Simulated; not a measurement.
# Ta2O5 (P2/m): relaxation of cell and atoms with revPBE+D3(BJ)

Aim: the relaxation of cell and atoms of Ta2O5 with revPBE+D3(BJ).

Program: an electronic-structure code. These are calculated values, not measurements. Logs are shortened: lines on timing, memory, paths and dates and some standing lists are left out, and cuts for length are marked.

### 1 The structure

The structure is monoclinic, space group P2/m (No. 10). Conventional cell: a = 3.841 Å, b = 3.863 Å, c = 6.778 Å, α = 90.00°, β = 105.57°, γ = 90.00°. Around Ta (site symmetry m) lie 5 O at 1.90 to 2.00 Å. O (site symmetry 2/m) has 2 Ta at 1.90 Å as nearest neighbours. O (site symmetry m) has 3 Ta at 1.98 to 2.21 Å as nearest neighbours. Around O (site symmetry m) lie 2 Ta at 1.93 Å.

The cell comes from a database or a generator and needn't be the stable form of this composition.

### 2 Relaxation of cell and atoms, revPBE+D3(BJ)

File input.yaml:

```yaml
crystal:
  lattice:
    - [3.8414080139, 0.0, 0.0]
    - [0.0, 3.86271575, 0.0]
    - [-1.8189421445, 0.0, 6.5289594201]
  atoms:
    - { symbol: Ta, position: [0.35046927, 0.0, 0.20868547] }
    - { symbol: Ta, position: [0.64953073, 0.0, 0.79131453] }
    - { symbol: O, position: [0.5, 0.0, 0.5] }
    - { symbol: O, position: [0.81023943, 0.0, 0.12937875] }
    - { symbol: O, position: [0.18976057, 0.0, 0.87062125] }
    - { symbol: O, position: [0.3378757, 0.5, 0.20167071] }
    - { symbol: O, position: [0.6621243, 0.5, 0.79832929] }
hamiltonian:
  xc: revpbe
  pseudopotentials: { kind: paw }
  dispersion: d3bj
kpoints:
  mp_grid: { grid: [7, 7, 4] }
scf:
  occupations: { method: fermi_dirac, width: 0.05 }
output:
  forces: true
  stress: true
  eigenvalues: true
relax:
  f_tol: 0.01
  max_steps: 40
  cell: { stress_tol: 0.05 }
```

Potentials or basis: built-in PAW.

Run with:

```sh
$ dft run input.yaml --threads 4 --pin off --max-ram 11264MiB --backend cpu --events-out ev --progress --plain --runs-dir out
```

Standard output:

```text
Warning: RAYON_NUM_THREADS=4 ignored (pool sized by the plan → 4); use --threads N
Engine: dft, aarch64-unknown-linux-gnu
Pseudopotentials: kind: paw
Pseudopotential: Ta, paw, valence charge 13, recommended cutoff 420 eV (normal), Ta.paw
Pseudopotential: O, paw, valence charge 6, recommended cutoff 420 eV (normal), O.paw
Functional definition: revPBE
  parameter kappa = 1.245
  parameter beta = 0.06672455060314922
  exchange = pbe_x(kappa = kappa, mu = beta*pi^2/3)
  correlation = pbe_c(beta = beta)
Crystal: 7 atoms, lattice volume = 96.878 Å³
Basis set: ecut = 420 eV, 1913 PW (Γ), exchange–correlation on 54×54×96 points (8 copies of the dense FFT grid, shifted against one another)
Bands: 35, of which v1, the nominal top of the filled ones, is band 28 counted from 1 (27 counted from 0)
Symmetry: 4 space group operations
Space group: P2/m (ITA 10), of the structure as read, at distance tolerance 4.6e-5 Å
k-points: 60 of 196
Non-local potential: Ta, projectors of the file, l = 0: 3, l = 1: 2, l = 2: 2, l = 3: 1
Non-local potential: O, projectors of the file, l = 0: 2, l = 1: 2, l = 2: 1
PAW form: soft (Blöchl's): semilocal exchange-correlation on the pseudo side does not see the compensation charge
PAW frozen core: Ta, regenerated for the run's functional, and the local potential with it (the file was generated under x = pbe(κ = 0.804, μ = 0.2195149727645171), c = pbe(β = 0.06672455060314922))
PAW frozen core: O, regenerated for the run's functional, and the local potential with it (the file was generated under x = pbe(κ = 0.804, μ = 0.2195149727645171), c = pbe(β = 0.06672455060314922))
PAW one-centre angular grid: Ta, 590 points (default); XC on 64 Gauss nodes
PAW one-centre angular grid: O, 110 points (default); XC on 64 Gauss nodes
Initial density: superposition of atomic densities (neutral atoms: chi_scale 0, normalization atom), corrected by the library's trained network
Initial wavefunctions: pseudopotential atomic-orbital guess
Functional: x = revpbe(κ = 1.245, μ = 0.2195149727645171), c = pbe(β = 0.06672455060314922)
SCF iter   1: F=—  HF=-22735.768352 eV  |F-HF|=—  |Δ(HF+E_count)|=         —  Δρ=4.17e-3  dr2=1.30e-2  ethr=1.77e-3  ⟨swp⟩=5.9  Hψ=8783  notcnv=0  defer=1
preconditioner: auto → Resta (q_TF=auto, 2.490 Å⁻¹)  ε∞=5.3  [insulator: Δε(μ)=2.388 eV  Ē_g=11.501 eV  σ=0.050 eV  W_gap=1.00  n_scr=26 (ndim 8)  ℏωp=23.9 eV  f_vac=0.158  D(μ)=0.00/eV (n_scr^D=0)  ε∞_Penn≈5.3]
SCF iter   2: F=—  HF=-22735.768148 eV  |F-HF|=—  |Δ(HF+E_count)|=   2.04e-4  Δρ=1.94e-3  dr2=2.09e-3  ethr=2.32e-5  ⟨swp⟩=2.0  Hψ=3842  notcnv=0  defer=28
SCF iter   3: F=—  HF=-22735.768761 eV  |F-HF|=—  |Δ(HF+E_count)|=   6.13e-4  Δρ=9.93e-4  dr2=7.39e-4  ethr=3.74e-6  ⟨swp⟩=2.4  Hψ=2951  notcnv=0  defer=28
SCF iter   4: F=—  HF=-22735.769096 eV  |F-HF|=—  |Δ(HF+E_count)|=   3.35e-4  Δρ=1.85e-4  dr2=4.35e-5  ethr=1.32e-6  ⟨swp⟩=2.2  Hψ=3055  notcnv=0  defer=28
SCF iter   5: F=—  HF=-22735.768083 eV  |F-HF|=—  |Δ(HF+E_count)|=   1.01e-3  Δρ=1.87e-4  dr2=3.08e-5  ethr=7.76e-8  ⟨swp⟩=2.0  Hψ=3223  notcnv=0  defer=28
SCF iter   6: F=—  HF=-22735.768083 eV  |F-HF|=—  |Δ(HF+E_count)|=   2.08e-7  Δρ=3.44e-5  dr2=1.33e-6  ethr=5.50e-8  ⟨swp⟩=2.0  Hψ=2981  notcnv=0  defer=28
SCF iter   7: F=—  HF=-22735.768085 eV  |F-HF|=—  |Δ(HF+E_count)|=   1.99e-6  Δρ=2.27e-5  dr2=5.12e-7  ethr=2.38e-9  ⟨swp⟩=2.0  Hψ=3214  notcnv=0  defer=28
SCF iter   8: F=-22735.768085 eV  HF=-22735.768085 eV  |F-HF|=1.79e-8  |Δ(HF+E_count)|=   7.44e-8  Δρ=1.05e-5  dr2=9.42e-8  ethr=1.79e-10  ⟨swp⟩=8.2  Hψ=9335  notcnv=0
SCF 1 converged in 8 iterations: F = -22735.768085 eV  dr2 = 9.42e-8
relax step   1: F+E_penalty+E_count = -22735.76808492 eV  Δ(F+E_penalty+E_count) = +0.000e0 eV  max|allowed force component| = 1.004e-1 eV/Å  Δτ_max = 0.0000 Å  P = +2.545 GPa  Ω = 96.878 Å³  (8 SCF iters, dr2 threshold 1.00e-7 eV, accepted)
Crystal: 7 atoms, lattice volume = 98.101 Å³
Basis set: ecut = 420 eV, 1941 PW (Γ), exchange–correlation on 54×54×96 points (8 copies of the dense FFT grid, shifted against one another)
Initial density: handed on by an earlier stage of this run
Initial wavefunctions: those handed on with the density
iter 1 solved again at ethr=9.04e-6 eV; its pass at ethr=3.10e-3 eV (dr2=5.06e-3 eV) is discarded
SCF iter   1: F=—  HF=-22735.775445 eV  |F-HF|=—  |Δ(HF+E_count)|=         —  Δρ=2.35e-3  dr2=4.77e-3  ethr=9.04e-6  ⟨swp⟩=1.8  Hψ=11027  notcnv=0
preconditioner: auto → Resta (q_TF=auto, 2.485 Å⁻¹)  ε∞=5.3  [insulator: Δε(μ)=2.330 eV  Ē_g=11.378 eV  σ=0.050 eV  W_gap=1.00  n_scr=26 (ndim 8)  ℏωp=23.7 eV  f_vac=0.167  D(μ)=0.00/eV (n_scr^D=0)  ε∞_Penn≈5.3]
SCF iter   2: F=—  HF=-22735.774279 eV  |F-HF|=—  |Δ(HF+E_count)|=   1.17e-3  Δρ=8.88e-4  dr2=1.09e-3  ethr=8.51e-6  ⟨swp⟩=2.0  Hψ=3000  notcnv=0
SCF iter   3: F=—  HF=-22735.774073 eV  |F-HF|=—  |Δ(HF+E_count)|=   2.06e-4  Δρ=4.59e-4  dr2=3.08e-4  ethr=1.94e-6  ⟨swp⟩=2.8  Hψ=3333  notcnv=0
[... 51 lines left out ...]
Crystal: 7 atoms, lattice volume = 97.997 Å³
iter 1 solved again at ethr=2.85e-7 eV; its pass at ethr=3.10e-3 eV (dr2=1.60e-4 eV) is discarded
SCF iter   1: F=—  HF=-22735.779407 eV  |F-HF|=—  |Δ(HF+E_count)|=         —  Δρ=5.56e-4  dr2=1.81e-4  ethr=2.85e-7  ⟨swp⟩=3.0  Hψ=11312  notcnv=0
preconditioner: auto → Resta (q_TF=auto, 2.485 Å⁻¹)  ε∞=5.3  [insulator: Δε(μ)=2.321 eV  Ē_g=11.390 eV  σ=0.050 eV  W_gap=1.00  n_scr=26 (ndim 8)  ℏωp=23.7 eV  f_vac=0.165  D(μ)=0.00/eV (n_scr^D=0)  ε∞_Penn≈5.3]
SCF iter   2: F=—  HF=-22735.779398 eV  |F-HF|=—  |Δ(HF+E_count)|=   8.75e-6  Δρ=3.25e-4  dr2=6.37e-5  ethr=2.85e-7  ⟨swp⟩=1.0  Hψ=2100  notcnv=0
SCF iter   3: F=—  HF=-22735.778400 eV  |F-HF|=—  |Δ(HF+E_count)|=   9.98e-4  Δρ=9.48e-5  dr2=7.75e-6  ethr=1.14e-7  ⟨swp⟩=2.2  Hψ=3410  notcnv=0
SCF iter   4: F=—  HF=-22735.778400 eV  |F-HF|=—  |Δ(HF+E_count)|=   1.15e-8  Δρ=2.76e-5  dr2=5.16e-7  ethr=1.38e-8  ⟨swp⟩=2.0  Hψ=3133  notcnv=0
SCF iter   5: F=—  HF=-22735.778401 eV  |F-HF|=—  |Δ(HF+E_count)|=   6.09e-7  Δρ=9.95e-6  dr2=7.51e-8  ethr=9.22e-10  ⟨swp⟩=2.0  Hψ=3126  notcnv=0
SCF iter   6: F=—  HF=-22735.778401 eV  |F-HF|=—  |Δ(HF+E_count)|=   7.84e-8  Δρ=6.76e-6  dr2=3.60e-8  ethr=6.21e-11  ⟨swp⟩=5.2  Hψ=7936  notcnv=0
SCF iter   7: F=-22735.778401 eV  HF=-22735.778401 eV  |F-HF|=3.00e-9  |Δ(HF+E_count)|=   1.71e-9  Δρ=1.70e-6  dr2=1.66e-9  ethr=6.21e-11  ⟨swp⟩=4.8  Hψ=6989  notcnv=0
SCF 7 converged in 7 iterations: F = -22735.778401 eV  dr2 = 1.66e-9
relax step   7: F+E_penalty+E_count = -22735.77840097 eV  Δ(F+E_penalty+E_count) = +5.171e-5 eV  max|allowed force component| = 7.764e-4 eV/Å  Δτ_max = 0.0071 Å  P = +0.003 GPa  Ω = 97.997 Å³  energy of the carried Pulay correction = -1.182e-4 eV  (7 SCF iters, dr2 threshold 3.48e-8 eV, accepted)
iter 1 solved again at ethr=2.81e-8 eV; its pass at ethr=3.10e-3 eV (dr2=1.57e-5 eV) is discarded
SCF iter   1: F=—  HF=-22735.779322 eV  |F-HF|=—  |Δ(HF+E_count)|=         —  Δρ=6.88e-5  dr2=2.85e-7  ethr=2.81e-8  ⟨swp⟩=4.0  Hψ=15548  notcnv=0
SCF iter   2: F=—  HF=-22735.778531 eV  |F-HF|=—  |Δ(HF+E_count)|=   7.91e-4  Δρ=3.59e-5  dr2=1.79e-7  ethr=5.09e-10  ⟨swp⟩=3.7  Hψ=5556  notcnv=0
SCF iter   3: F=—  HF=-22735.778565 eV  |F-HF|=—  |Δ(HF+E_count)|=   3.32e-5  Δρ=2.46e-5  dr2=2.66e-8  ethr=3.20e-10  ⟨swp⟩=2.0  Hψ=2891  notcnv=0
SCF iter   4: F=—  HF=-22735.778600 eV  |F-HF|=—  |Δ(HF+E_count)|=   3.59e-5  Δρ=3.77e-6  dr2=7.83e-10  ethr=4.74e-11  ⟨swp⟩=2.9  Hψ=3364  notcnv=0
SCF iter   5: F=—  HF=-22735.778601 eV  |F-HF|=—  |Δ(HF+E_count)|=   8.60e-7  Δρ=8.27e-7  dr2=4.22e-10  ethr=1.40e-12  ⟨swp⟩=2.8  Hψ=3824  notcnv=0
SCF iter   6: F=—  HF=-22735.778601 eV  |F-HF|=—  |Δ(HF+E_count)|=  5.46e-11  Δρ=4.10e-7  dr2=7.77e-11  ethr=1.00e-12  ⟨swp⟩=2.1  Hψ=2904  notcnv=0
SCF iter   7: F=-22735.778601 eV  HF=-22735.778601 eV  |F-HF|=7.28e-12  |Δ(HF+E_count)|=  1.60e-10  Δρ=6.38e-8  dr2=3.45e-12  ethr=1.00e-12  ⟨swp⟩=5.0  Hψ=7236  notcnv=0
SCF 8 converged in 7 iterations: F = -22735.778601 eV  dr2 = 3.45e-12
relax step   8: F+E_penalty+E_count = -22735.77860135 eV  Δ(F+E_penalty+E_count) = -2.004e-4 eV  max|allowed force component| = 7.521e-4 eV/Å  Δτ_max = 0.0000 Å  P = +0.004 GPa  Ω = 97.997 Å³  stress off target by 2.61e-2 GPa  SCF on the basis re-selected at this cell (its energy is not comparable with the rows above)  (7 SCF iters)
basis re-selected at this cell: Δ(F+E_penalty+E_count) = -2.004e-4 eV, ΔP = +0.002 GPa vs the last step (what re-selecting the basis moved, of the pressure what is left beyond the Pulay correction that the steps carried, after the strain that the cell walked since its last selection, with what the two solves' SCF thresholds leave and, on support functions, any second-order correction that the steps lacked; it is no measure of the basis error at this ecutwfc). This SCF's stress stands 2.61e-2 GPa from its target on what of the cell is left free (relax.cell.stress_tol is 5.00e-2 GPa) and its largest allowed force component is 7.52e-4 eV/Å (relax.f_tol is 1.00e-2 eV/Å): within both
SCF converged after 7 iterations
Free energy (F): -22735.778601 eV
Harris-Foulkes:  -22735.778601 eV  (|F-HF|=7.28e-12)
Internal energy: -22735.778601 eV  (E = F + TS)
E sigma→0 (E₀):  -22735.778601 eV
Fermi energy:    8.201177 eV
--- Per-component energies (eV) ---
  E_band       = -549.302162
  E_kinetic    = 1602.284389
  E_local      = -4431.832088  (includes V_loc(G=0)·N_el)
  E_nonlocal   = 263.825389
  E_hartree    = 1646.914052
  E_xc         = -805.006002
  E_vxc        = -875.286090  (∫ρ·V_xc dr)
  E_paw        = -17606.844051  (= ΣΔE_a)
  E_vpaw       = -402.134229  (= ΣTr[D̂ρ^β])
  E_aug_tail   = 0.012322  (compensation charges beyond the density's cutoff)
  E_ewald      = -3402.677547
  E_disp       = -2.339154  (pairwise vdW)
  E_core_change = -0.115910  (= ΣΔE_core)
  E_smearing   = -0.000000  (= −TS)
  E_closure    = 0.000000  (closes the sum)
  Σ components = -22735.778601   (vs F -22735.778601, Δ=0.00e0)
--- Forces (eV/Å), atoms counted from 1 ---
  atom   1  Ta     0.00013871    -0.00000000    -0.00075214
  atom   2  Ta    -0.00013871     0.00000000     0.00075214
  atom   3  O      0.00000000     0.00000000     0.00000000
  atom   4  O      0.00026459    -0.00000000     0.00024756
  atom   5  O     -0.00026459     0.00000000    -0.00024756
  atom   6  O      0.00066212    -0.00000000    -0.00050508
  atom   7  O     -0.00066212     0.00000000     0.00050508
  max |Σ_I F_I| component: 1.08e-19 eV/Å
--- Stress (GPa, compression-positive) ---
        0.004180       0.000000      -0.017487
        0.000000      -0.003292      -0.000000
       -0.017487      -0.000000       0.012169
  P = ⅓ Tr σ = 0.0044 GPa (0.044 kbar)
--- Band table (eV; the first three rows and the last of 60) ---
  k-point 0: bands = ["-60.8058", "-60.7984", "-27.5652", "-27.3880", "-27.3354", "-27.3338", "-27.2020", "-27.1831", "-11.4052", "-10.6455", "-10.0292", "-9.9668", "-9.9375", "2.0542", "2.1258", "2.2135", "3.8882", "3.9111", "4.5147", "4.6628", "4.9545", "5.3182", "5.6336", "6.0480", "6.1481", "6.2689", "6.4521", "6.4729", "9.3593", "9.7366", "9.8943", "11.3775", "11.4314", "12.5809", "12.8946"]
  k-point 1: bands = ["-60.8056", "-60.7985", "-27.5365", "-27.3896", "-27.3656", "-27.3322", "-27.2006", "-27.1846", "-11.3275", "-10.6494", "-10.1546", "-9.9879", "-9.8686", "1.4004", "2.1164", "2.9823", "3.9475", "4.1451", "4.4544", "4.4854", "4.8578", "5.3570", "5.7393", "6.1077", "6.1500", "6.1722", "6.3715", "6.4174", "9.3407", "9.7580", "9.8730", "11.3140", "11.5365", "12.8321", "13.0535"]
  k-point 2: bands = ["-60.8054", "-60.7987", "-27.4891", "-27.4145", "-27.3911", "-27.3307", "-27.1988", "-27.1864", "-11.2358", "-10.6553", "-10.2698", "-9.9854", "-9.8456", "1.1531", "2.0330", "3.5182", "4.0253", "4.2383", "4.3775", "4.5264", "4.6015", "5.3989", "5.8991", "6.0184", "6.1555", "6.2218", "6.2842", "6.3067", "9.3237", "9.7777", "9.8556", "11.2460", "11.6376", "12.7760", "12.9472"]
  k-point 59: bands = ["-60.8016", "-60.7997", "-27.5544", "-27.5078", "-27.3989", "-27.3446", "-27.3015", "-27.2942", "-10.4656", "-9.9666", "-9.7776", "-8.6477", "-8.6082", "1.0350", "1.6310", "1.6789", "1.8582", "2.1646", "2.2194", "2.4962", "2.8201", "3.3286", "4.4784", "4.6763", "4.8121", "6.3309", "6.9087", "7.0023", "10.3670", "11.9675", "12.5076", "12.9455", "13.3718", "13.6041", "14.3195"]
--- Relaxed structure (6 steps of the walk, 6 accepted, 2 SCFs on fresh bases) ---
  F+E_penalty+E_count = -22735.77860135 eV   max|allowed force component| = 7.521e-4 eV/Å   (the final SCF, on the basis selected at the relaxed cell)
  cell:  # Å, volume = 97.9966 Å³
    - [3.8546853121224918, -5.70500000174677e-18, -0.02569303588201538]
    - [-5.73664481376566e-18, 3.877720023304477, 3.60337081742692e-18]
    - [-1.8688976361479728, 8.791971519607323e-18, 6.568554939759556]
  atoms:
    - { symbol: Ta, position: [0.3540716060692667, 1.1868461593037164e-19, 0.2090016999390538] }
    - { symbol: Ta, position: [0.6459283939307334, -1.186846159303712e-19, 0.7909983000609461] }
    - { symbol: O, position: [0.5, 0.0, 0.49999999999999994] }
    - { symbol: O, position: [0.8146996776598388, 4.468844456861861e-19, 0.1305694539502604] }
    - { symbol: O, position: [0.185300322340161, -4.468844456861857e-19, 0.8694305460497396] }
    - { symbol: O, position: [0.3493846221312183, 0.5, 0.20221059983464196] }
    - { symbol: O, position: [0.6506153778687817, 0.5, 0.7977894001653579] }
```

Run time: 27 s. Hardware: 4 threads of Arm Neoverse V2, shared host; peak memory 0.51 GiB.

Results:

| Item | Value |
| --- | --- |
| Free energy | -22735.7786 eV |
| Relaxed volume | 14.00 Å³/atom |
| Relaxed cell | a = 3.855 Å, b = 3.878 Å, c = 6.829 Å, α = 90.00°, β = 106.26°, γ = 90.00° |
| Space group after relaxing (to 0.05 Å) | Cmmm (No. 65) |
| Energy gained by relaxing | 1.5 meV/atom |
| Ionic steps | 8 |
| Pressure after relaxing | 0.0 GPa |
| Band gap on the k mesh | 2.32 eV, indirect (least direct gap 2.89 eV) |

Step by step:
| step | energy change (eV) | largest force (eV/Å) | volume (Å³) |
| --- | --- | --- | --- |
| 1 | 0.0000 | 0.1005 | 96.88 |
| 2 | -0.0049 | 0.0327 | 98.10 |
| 3 | -0.0056 | 0.0251 | 97.98 |
| 4 | -0.0060 | 0.0662 | 97.96 |
| 5 | -0.0061 | 0.0026 | 97.96 |
| 6 | -0.0104 | 0.0027 | 97.96 |
| 7 | -0.0103 | 0.0008 | 98.00 |
| 8 | -0.0105 | 0.0008 | 98.00 |

Final structure:
```
CELL_PARAMETERS angstrom
3.85469 0.00000 -0.02569
0.00000 3.87772 0.00000
-1.86890 0.00000 6.56855
ATOMIC_POSITIONS crystal
Ta 0.35407 0.00000 0.20900
Ta 0.64593 0.00000 0.79100
O 0.50000 0.00000 0.50000
O 0.81470 0.00000 0.13057
O 0.18530 0.00000 0.86943
O 0.34938 0.50000 0.20221
O 0.65062 0.50000 0.79779
```

Levels at points of the mesh, in eV from the valence-band top:
```csv
k point,band 26,band 27,band 28,band 29,band 30,band 31
"(0.00, 0.00, 0.00)",-0.73,-0.55,-0.53,2.36,2.73,2.89
"(0.00, 0.00, -0.50)",-0.78,-0.72,-0.70,2.32,2.78,2.85
```

Caveat: odd divisions of the mesh miss points on the zone boundary, where band edges often lie, so the gap on the mesh can be too wide; the plane-wave basis is chosen anew once the cell has moved, so the energies of steps on either side of that aren't comparable; the pressure holds a Pulay correction of +0.6 GPa for the finite cutoff; spin-orbit coupling is left out, which moves the levels of the heavy elements; the PAW data sets come from PBE, with cores solved anew for the run's functional, which leaves a small shift of forces and pressure. A k mesh can miss the band edges.
